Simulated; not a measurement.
## Calculated quadrupolar parameters for Ge2Pt

The cell is a COD entry, its atoms then relaxed with PBE in this cell.

Space group Pnnm (No. 58); a = 5.7790, b = 6.1970, c = 2.9140 Å.

```
site  Wyckoff  site symmetry       x       y       z
  Ge       4g            ..m  0.1657  0.6281  0.0000
  Pt       2a          ..2/m  0.0000  0.0000  0.0000
```

One atom of each set is listed.

Level of theory: DFT, PBEsol, plane waves and PAW, scalar-relativistic, 420 eV cutoff, Γ-centred 8×8×16 k-points, Fermi–Dirac smearing 0.05 eV.

C_Q = eQV_zz/h, which is 24.18 MHz for Q = 1 b and V_zz = 10²¹ V/m²; η = (V_xx − V_yy)/V_zz.

73Ge: I = 9/2, Q = -196.0 mb. Q values from Pyykkö, Mol. Phys. 116, 1328 (2018).

```tsv
site	atoms	first shell	V_zz (10²¹ V/m²)	η	C_Q (MHz)
Ge	4	3 Ge at 2.49–2.91 Å, 3 Pt at 2.50–2.55 Å	9.55	0.63	-45.3
Pt	2	6 Ge at 2.50–2.55 Å, 2 Pt at 2.91 Å	15.06	0.43	–
```

Pt has no stable isotope with a ground-state quadrupole moment in the table, so no C_Q is given.

The run finds no gap above 0.1 eV (a metal, or nearly one), so the gradients can move by 10 % or more with the k-mesh. Spin–orbit coupling is left out, which by the program's warning shifts gradients at and beside heavy atoms such as Pt by some per cent, and by up to a factor of two.

The run took 24 s of wall time (23 s of CPU time) and 1.1 GiB at its peak, on 1 thread of AMD EPYC 9R45 (Zen 5) (x86_64; 16 cores open to the job, memory cap 3.0 GiB, no GPU), a shared host with a load of 0.3 a core.
